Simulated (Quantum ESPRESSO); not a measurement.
# Sn2Ir (Fm-3m) in Quantum ESPRESSO: notebook

Aim: see how the results for Sn2Ir move with the level of theory and the settings. Levels: PBEsol, LDA. Tasks: band structure, single point, equation of state.

Everything below comes from runs of Quantum ESPRESSO 7.5. Logs are shortened: lines on timing, memory, paths and dates and some standing lists are left out, and cuts for length are marked.

## Step 1: Starting point

The structure is cubic, space group Fm-3m (No. 225). The conventional cell has a = 6.338 Å, b = 6.338 Å, c = 6.338 Å, α = 90.00°, β = 90.00°, γ = 90.00°. Ir (site symmetry m-3m) is surrounded by 8 Sn at 2.74 Å. Around Sn (site symmetry -43m) lie 4 Ir at 2.74 Å.

## Step 2: Band structure, PBEsol

File pw.in:

```
&CONTROL
  calculation = 'scf'
  prefix = 'pwscf'
  outdir = './tmp'
  pseudo_dir = './pseudo'
  tprnfor = .true.
  tstress = .true.
  disk_io = 'low'
/
&SYSTEM
  ibrav = 0
  nat = 3
  ntyp = 2
  ecutwfc = 68
  ecutrho = 544
  nbnd = 30
  occupations = 'smearing'
  smearing = 'fd'
  degauss = 0.00367493
/
&ELECTRONS
  conv_thr = 6d-10
  electron_maxstep = 120
  mixing_beta = 0.5
/
ATOMIC_SPECIES
Ir   192.2170 ir_pbesol_v1.2.uspp.F.UPF
Sn   118.7100 sn_pbesol_v1.4.uspp.F.UPF
CELL_PARAMETERS angstrom
   0.0000000000    3.1690000000    3.1690000000
   3.1690000000    0.0000000000    3.1690000000
   3.1690000000    3.1690000000    0.0000000000
ATOMIC_POSITIONS crystal
Ir     0.0000000000    0.0000000000    0.0000000000
Sn     0.7500000000    0.7500000000    0.7500000000
Sn     0.2500000000    0.2500000000    0.2500000000
K_POINTS automatic
7 7 7 0 0 0
```

File bands.in:

```
&CONTROL
  calculation = 'bands'
  prefix = 'pwscf'
  outdir = './tmp'
  pseudo_dir = './pseudo'
  disk_io = 'low'
  verbosity = 'high'
/
&SYSTEM
  ibrav = 0
  nat = 3
  ntyp = 2
  ecutwfc = 68
  ecutrho = 544
  nbnd = 30
  occupations = 'smearing'
  smearing = 'fd'
  degauss = 0.00367493
/
&ELECTRONS
  conv_thr = 1d-08
  electron_maxstep = 120
  mixing_beta = 0.5
  diago_full_acc = .true.
  startingwfc = 'random'
/
ATOMIC_SPECIES
Ir   192.2170 ir_pbesol_v1.2.uspp.F.UPF
Sn   118.7100 sn_pbesol_v1.4.uspp.F.UPF
CELL_PARAMETERS angstrom
   0.0000000000    3.1690000000    3.1690000000
   3.1690000000    0.0000000000    3.1690000000
   3.1690000000    3.1690000000    0.0000000000
ATOMIC_POSITIONS crystal
Ir     0.0000000000    0.0000000000    0.0000000000
Sn     0.7500000000    0.7500000000    0.7500000000
Sn     0.2500000000    0.2500000000    0.2500000000
K_POINTS crystal
60
 0.0000000000  0.0000000000  0.0000000000 1
 0.0625000000  0.0000000000  0.0625000000 1
 0.1250000000  0.0000000000  0.1250000000 1
 0.1875000000  0.0000000000  0.1875000000 1
 0.2500000000  0.0000000000  0.2500000000 1
 0.3125000000  0.0000000000  0.3125000000 1
 0.3750000000  0.0000000000  0.3750000000 1
 0.4375000000  0.0000000000  0.4375000000 1
 0.5000000000  0.0000000000  0.5000000000 1
 0.5000000000  0.0625000000  0.5625000000 1
 0.5000000000  0.1250000000  0.6250000000 1
 0.5000000000  0.1875000000  0.6875000000 1
 0.5000000000  0.2500000000  0.7500000000 1
 0.4375000000  0.3125000000  0.7500000000 1
 0.3750000000  0.3750000000  0.7500000000 1
 0.3375000000  0.3375000000  0.6750000000 1
 0.3000000000  0.3000000000  0.6000000000 1
 0.2625000000  0.2625000000  0.5250000000 1
 0.2250000000  0.2250000000  0.4500000000 1
 0.1875000000  0.1875000000  0.3750000000 1
 0.1500000000  0.1500000000  0.3000000000 1
 0.1125000000  0.1125000000  0.2250000000 1
 0.0750000000  0.0750000000  0.1500000000 1
 0.0375000000  0.0375000000  0.0750000000 1
 0.0000000000  0.0000000000  0.0000000000 1
 0.0625000000  0.0625000000  0.0625000000 1
 0.1250000000  0.1250000000  0.1250000000 1
 0.1875000000  0.1875000000  0.1875000000 1
 0.2500000000  0.2500000000  0.2500000000 1
 0.3125000000  0.3125000000  0.3125000000 1
 0.3750000000  0.3750000000  0.3750000000 1
 0.4375000000  0.4375000000  0.4375000000 1
 0.5000000000  0.5000000000  0.5000000000 1
 0.5250000000  0.4500000000  0.5250000000 1
 0.5500000000  0.4000000000  0.5500000000 1
 0.5750000000  0.3500000000  0.5750000000 1
 0.6000000000  0.3000000000  0.6000000000 1
 0.6250000000  0.2500000000  0.6250000000 1
 0.5833333333  0.2500000000  0.6666666667 1
 0.5416666667  0.2500000000  0.7083333333 1
 0.5000000000  0.2500000000  0.7500000000 1
 0.5000000000  0.2857142857  0.7142857143 1
 0.5000000000  0.3214285714  0.6785714286 1
 0.5000000000  0.3571428571  0.6428571429 1
 0.5000000000  0.3928571429  0.6071428571 1
 0.5000000000  0.4285714286  0.5714285714 1
 0.5000000000  0.4642857143  0.5357142857 1
 0.5000000000  0.5000000000  0.5000000000 1
 0.4821428571  0.4821428571  0.5357142857 1
 0.4642857143  0.4642857143  0.5714285714 1
 0.4464285714  0.4464285714  0.6071428571 1
 0.4285714286  0.4285714286  0.6428571429 1
 0.4107142857  0.4107142857  0.6785714286 1
 0.3928571429  0.3928571429  0.7142857143 1
 0.3750000000  0.3750000000  0.7500000000 1
 0.6250000000  0.2500000000  0.6250000000 1
 0.5937500000  0.1875000000  0.5937500000 1
 0.5625000000  0.1250000000  0.5625000000 1
 0.5312500000  0.0625000000  0.5312500000 1
 0.5000000000  0.0000000000  0.5000000000 1
```

Potentials or basis: GBRV 1.5 PBEsol.

Launch:

```
$ OMP_NUM_THREADS=1 mpirun -n 2 pw.x -nk 2 -in pw.in > pw.out
$ OMP_NUM_THREADS=1 mpirun -n 2 pw.x -nk 2 -in bands.in > bands.out
```

pw.out:

```text
This program is part of the open-source Quantum ESPRESSO suite
     for quantum simulation of materials; please cite
[... 13 lines left out ...]
     --------------------
     sticks:   dense  smooth     PW     G-vecs:    dense   smooth      PW
     Sum        2713    1345    379                92217    32647    5029

     Using Slab Decomposition

     bravais-lattice index     =            0
     lattice parameter (alat)  =       8.4691  a.u.
     unit-cell volume          =     429.5298 (a.u.)^3
     number of atoms/cell      =            3
     number of atomic types    =            2
     number of electrons       =        43.00
     number of Kohn-Sham states=           30
     kinetic-energy cutoff     =      68.0000  Ry
     charge density cutoff     =     544.0000  Ry
     scf convergence threshold =      6.0E-10
     mixing beta               =       0.5000
     number of iterations used =            8  plain     mixing
     Exchange-correlation= SLA  PW   PSX  PSC
                           (   1   4  10   8   0   0   0)

     celldm(1)=   8.469077  celldm(2)=   0.000000  celldm(3)=   0.000000
     celldm(4)=   0.000000  celldm(5)=   0.000000  celldm(6)=   0.000000

     crystal axes: (cart. coord. in units of alat)
               a(1) = (   0.000000   0.707107   0.707107 )
               a(2) = (   0.707107   0.000000   0.707107 )
               a(3) = (   0.707107   0.707107   0.000000 )

     reciprocal axes: (cart. coord. in units 2 pi/alat)
               b(1) = ( -0.707107  0.707107  0.707107 )
               b(2) = (  0.707107 -0.707107  0.707107 )
               b(3) = (  0.707107  0.707107 -0.707107 )

     PseudoPot. # 1 for Ir read from file:
     ir_pbesol_v1.2.uspp.F.UPF
     Pseudo is Ultrasoft + core correction, Zval = 15.0
     Generated by new atomic code, or converted to UPF format
     Using radial grid of  983 points,  7 beta functions with:
                l(1) =   0
                l(2) =   0
                l(3) =   1
                l(4) =   1
                l(5) =   1
                l(6) =   2
                l(7) =   2
     Q(r) pseudized with  8 coefficients,  rinner =    1.400   1.400   1.400
                                                       1.400   1.400

     PseudoPot. # 2 for Sn read from file:
     sn_pbesol_v1.4.uspp.F.UPF
     Pseudo is Ultrasoft + core correction, Zval = 14.0
     Generated by new atomic code, or converted to UPF format
     Using radial grid of  891 points,  6 beta functions with:
                l(1) =   0
                l(2) =   0
                l(3) =   1
                l(4) =   1
                l(5) =   2
                l(6) =   2
     Q(r) pseudized with  8 coefficients,  rinner =    1.350   1.350   1.350
                                                       1.350   1.350

     atomic species   valence    mass     pseudopotential
     Ir               15.00   192.21700     Ir( 1.00)
     Sn               14.00   118.71000     Sn( 1.00)

     48 Sym. Ops., with inversion, found

   Cartesian axes

     site n.     atom                  positions (alat units)
         1        Ir     tau(   1) = (   0.0000000   0.0000000   0.0000000  )
         2        Sn     tau(   2) = (   1.0606602   1.0606602   1.0606602  )
         3        Sn     tau(   3) = (   0.3535534   0.3535534   0.3535534  )

     number of k points=    20  Fermi-Dirac smearing, width (Ry)=  0.0037
                       cart. coord. in units 2pi/alat
        k(    1) = (   0.0000000   0.0000000   0.0000000), wk =   0.0058309
        k(    2) = (   0.1010153   0.1010153  -0.1010153), wk =   0.0466472
        k(    3) = (   0.2020305   0.2020305  -0.2020305), wk =   0.0466472
        k(    4) = (   0.3030458   0.3030458  -0.3030458), wk =   0.0466472
        k(    5) = (   0.2020305  -0.0000000   0.0000000), wk =   0.0349854
        k(    6) = (   0.3030458   0.1010153  -0.1010153), wk =   0.1399417
[... 12 lines left out ...]
        k(   19) = (  -0.1010153  -0.5050763   0.7071068), wk =   0.1399417
        k(   20) = (  -0.0000000  -0.4040610   0.6060915), wk =   0.1399417

     Dense  grid:    92217 G-vectors     FFT dimensions: (  64,  64,  64)

     Smooth grid:    32647 G-vectors     FFT dimensions: (  45,  45,  45)

     Initial potential from superposition of free atoms

     starting charge      40.4999, renormalised to      43.0000

     negative rho (up, down):  3.786E-01 0.000E+00
     Starting wfcs are   30 randomized atomic wfcs

     Self-consistent Calculation

     iteration #  1     ecut=    68.00 Ry     beta= 0.50
     Davidson diagonalization with overlap
     ethr =  1.00E-02,  avg # of iterations =  5.8

     negative rho (up, down):  3.059E-01 0.000E+00

     total energy              =    -498.06358570 Ry
     estimated scf accuracy    <       4.42601499 Ry

     iteration #  2     ecut=    68.00 Ry     beta= 0.50
     Davidson diagonalization with overlap
     ethr =  1.00E-02,  avg # of iterations =  2.0
[... 78 lines left out ...]
     iteration # 11     ecut=    68.00 Ry     beta= 0.50
     Davidson diagonalization with overlap
     ethr =  3.26E-12,  avg # of iterations =  5.1

     negative rho (up, down):  3.172E-01 0.000E+00

     End of self-consistent calculation

          k = 0.0000 0.0000 0.0000 (  4015 PWs)   bands (ev):

   -33.9749 -33.9749 -33.9749  -7.0103  -7.0103  -6.8907  -6.8907  -6.8907
    -6.7304  -6.7304  -6.7304  -6.5958  -6.5958   2.9009  10.0603  10.0603
    10.0603  12.2434  12.3265  12.3265  18.1047  18.1047  18.1047  18.4029
    18.4029  18.4029  19.0460  19.0460  19.0460  20.3121

          k = 0.1010 0.1010-0.1010 (  4047 PWs)   bands (ev):

   -33.9752 -33.9750 -33.9750  -6.9902  -6.9902  -6.8887  -6.8826  -6.8826
    -6.7379  -6.7379  -6.7351  -6.6171  -6.6171   3.1533   9.2091  10.1867
    10.1867  12.2382  12.2382  13.1937  15.6029  16.9821  16.9821  18.1846
    18.6253  18.6253  19.6385  19.9732  19.9732  22.5478
[... 92 lines left out ...]
          k =-0.0000-0.6061 0.6061 (  4091 PWs)   bands (ev):

   -33.9764 -33.9754 -33.9752  -6.9708  -6.9191  -6.8809  -6.8089  -6.8063
    -6.8048  -6.8048  -6.7495  -6.7261  -6.6226   6.3208   7.2730   8.2493
    10.8991  11.4563  11.9029  12.0720  12.7924  12.7933  16.0340  18.2133
    21.3966  21.4747  23.1196  23.6648  25.2531  25.4382

          k = 0.4041 0.2020 0.0000 (  4060 PWs)   bands (ev):

   -33.9759 -33.9753 -33.9751  -6.9656  -6.8965  -6.8426  -6.8370  -6.8256
    -6.7934  -6.7842  -6.7721  -6.7373  -6.6367   4.5338   7.6796  10.1809
    10.8598  11.0451  12.2793  12.4833  13.5320  14.7064  16.0441  18.0559
    19.1709  19.5604  20.9511  22.5131  24.0873  24.8826

          k =-0.2020-0.4041 0.6061 (  4069 PWs)   bands (ev):

   -33.9761 -33.9755 -33.9751  -6.9220  -6.8749  -6.8576  -6.8329  -6.8200
    -6.7941  -6.7914  -6.7591  -6.7568  -6.6865   5.5817   6.8690   9.9962
    10.2172  11.2131  11.9440  12.4445  13.0716  14.0531  16.8035  17.9271
    19.9393  20.1369  21.2622  22.4221  24.2383  25.9650
[... 8 lines left out ...]
          k =-0.0000-0.4041 0.6061 (  4078 PWs)   bands (ev):

   -33.9760 -33.9758 -33.9752  -6.9172  -6.9060  -6.8795  -6.8481  -6.8089
    -6.8022  -6.7779  -6.7543  -6.7118  -6.6900   6.5692   6.6575   8.9261
     9.8792  11.7420  11.7578  12.2713  12.6424  13.6612  17.1030  18.4849
    19.8240  20.9814  21.2012  23.3355  25.2380  25.6684

     the Fermi energy is    14.4592 ev

!    total energy              =    -499.57064284 Ry
     estimated scf accuracy    <          2.6E-10 Ry
     smearing contrib. (-TS)   =      -0.00061706 Ry
     internal energy E=F+TS    =    -499.57002578 Ry

     The total energy is F=E-TS. E is the sum of the following terms:
     one-electron contribution =    -138.64306937 Ry
     hartree contribution      =     102.73737010 Ry
     xc contribution           =    -135.56598914 Ry
     ewald contribution        =    -328.09833738 Ry

     convergence has been achieved in  11 iterations

     negative rho (up, down):  3.172E-01 0.000E+00

     Forces acting on atoms (cartesian axes, Ry/au):

     atom    1 type  1   force =     0.00000000   -0.00000000   -0.00000000
     atom    2 type  2   force =    -0.00000000    0.00000000    0.00000000
     atom    3 type  2   force =     0.00000000   -0.00000000   -0.00000000

     Total force =     0.000000     Total SCF correction =     0.000000

     Computing stress (Cartesian axis) and pressure

     negative rho (up, down):  3.172E-01 0.000E+00
          total   stress  (Ry/bohr**3)                   (kbar)     P=       -0.15
  -0.00000099   0.00000000  -0.00000000           -0.15        0.00       -0.00
   0.00000000  -0.00000099  -0.00000000            0.00       -0.15       -0.00
  -0.00000000   0.00000000  -0.00000099           -0.00        0.00       -0.15

=------------------------------------------------------------------------------=
   JOB DONE.
=------------------------------------------------------------------------------=
```

It took 2 min on 2 MPI ranks of AMD EPYC 7R43 (Zen 3), shared host; peak memory 0.6 GiB.

Results:

```yaml
Free_energy: -6797.0049 eV
Pressure: 0.0 GPa
Band_gap_on_the_k_mesh: none (metal or under the smearing width)
```

Levels at the corners of the path, in eV from the Fermi level:
```
point  band 18  band 19  band 20  band 21  band 22  band 23  band 24  band 25  band 26  band 27
    Γ    -2.22    -2.13    -2.13     3.65     3.65     3.65     3.94     3.94     3.94     4.59
    X    -2.92    -2.48    -2.48    -2.16    -1.96     1.31     3.35     8.21     8.21     8.39
    W    -2.50    -2.50    -2.47    -2.00    -0.80     3.40     3.40     5.52     5.88     7.21
    K    -3.06    -2.71    -2.18    -1.51    -1.17     1.89     4.71     5.64     6.03     7.99
    Γ    -2.22    -2.13    -2.13     3.65     3.65     3.65     3.94     3.94     3.94     4.59
    L    -2.87    -2.06    -2.06    -0.03    -0.03     1.29     2.62     4.18     4.18     8.86
    U    -3.06    -2.71    -2.18    -1.51    -1.17     1.89     4.71     5.64     6.03     7.99
    W    -2.50    -2.50    -2.47    -2.00    -0.80     3.40     3.40     5.52     5.88     7.21
    L    -2.87    -2.06    -2.06    -0.03    -0.03     1.29     2.62     4.18     4.18     8.86
    K    -3.06    -2.71    -2.18    -1.51    -1.17     1.89     4.71     5.64     6.03     7.99
    U    -3.06    -2.71    -2.18    -1.51    -1.17     1.89     4.71     5.64     6.03     7.99
    X    -2.92    -2.48    -2.48    -2.16    -1.96     1.31     3.35     8.21     8.21     8.39
```

Caveat: some levels on the path didn't converge; spin-orbit coupling is left out, which moves the levels of the heavy elements.

(Part 1 of 2 ends here.)
